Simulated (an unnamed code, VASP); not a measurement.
This is a calculation of VH2 for the unnamed code.

File input.yaml:

```yaml
crystal:
  lattice:
    - [0.0, 2.0919061352, 2.0919061352]
    - [2.0919061352, 0.0, 2.0919061352]
    - [2.0919061352, 2.0919061352, 0.0]
  atoms:
    - { symbol: V, position: [0.0, 0.0, 0.0], spin: 2.0 }
    - { symbol: H, position: [0.75, 0.75, 0.75] }
    - { symbol: H, position: [0.25, 0.25, 0.25] }
hamiltonian:
  xc: pbe
  pseudopotentials: { kind: paw }
magnetization:
  spin_polarized: true
kpoints:
  mp_grid: { grid: [11, 11, 11] }
scf:
  occupations: { method: fermi_dirac, width: 0.05 }
output:
  forces: true
  stress: true
  eigenvalues: true
```

Potentials or basis: unnamed-code PAW.

Run with:

```bash
$ dft run input.yaml --threads 2 --pin off --max-ram 5120MiB --backend cpu --events-out ev --progress --plain --runs-dir out
```

Set up the same calculation for VASP 6.6.1. Potentials there: VASP PAW PBE potentials, release 64 (V_sv, H).

As run (the cutoff follows the program's own potentials):

File INCAR:

```
PREC = Accurate ; ENCUT = 520
EDIFF = 1E-7 ; ISMEAR = -1
SIGMA = 0.05 ; LREAL = False
LASPH = True ; NELM = 120
ALGO = Normal ; ISIF = 2
LWAVE = False ; LCHARG = False
ISPIN = 2 ; MAGMOM = 2 0 0
LORBIT = 11 ; LMAXMIX = 4
GGA = PE ; NBANDS = 18
```

The input KPOINTS:

```
Automatic mesh
0
Gamma
  11 11 11
```

POSCAR

```
VH2
1.0
    0.0000000000      2.0919061352      2.0919061352
    2.0919061352      0.0000000000      2.0919061352
    2.0919061352      2.0919061352      0.0000000000
V H
1 2
Direct
    0.0000000000      0.0000000000      0.0000000000
    0.7500000000      0.7500000000      0.7500000000
    0.2500000000      0.2500000000      0.2500000000
```

Potentials or basis: VASP PAW PBE potentials, release 64 (V_sv, H).

Run with:

```bash
$ cat potpaw_PBE.64/V_sv/POTCAR potpaw_PBE.64/H/POTCAR > POTCAR
$ mpirun -np 1 vasp_std > vasp.out
```

Both were run:

|  | VASP | unnamed code | unnamed code less VASP |
| --- | --- | --- | --- |
| gap on the k mesh at the Fermi level (eV) | none | none | - |
| pressure (GPa) | 3.5 | 3.4 | -0.13 |
| net moment per atom (μB) | 0.00 | 0.00 | 0.000 |

A gap of «none» marks a metal or a gap that the smearing closes.

Caveats: the pressure holds a Pulay correction of +0.4 GPa for the finite cutoff (unnamed code); the starting moments weren't kept (unnamed code).

Run times:

- unnamed code: 1.8 s of wall time on 2 threads of an Arm Neoverse V2, started by `dft run input.yaml --threads 2 --pin off --max-ram 5120MiB --backend cpu --events-out ev --progress --plain --runs-dir out`.

Each run was timed once on a shared host, so it is rough. A time includes anything else that the run computed. The unnamed code was a development build. These times show the scale of the cost.
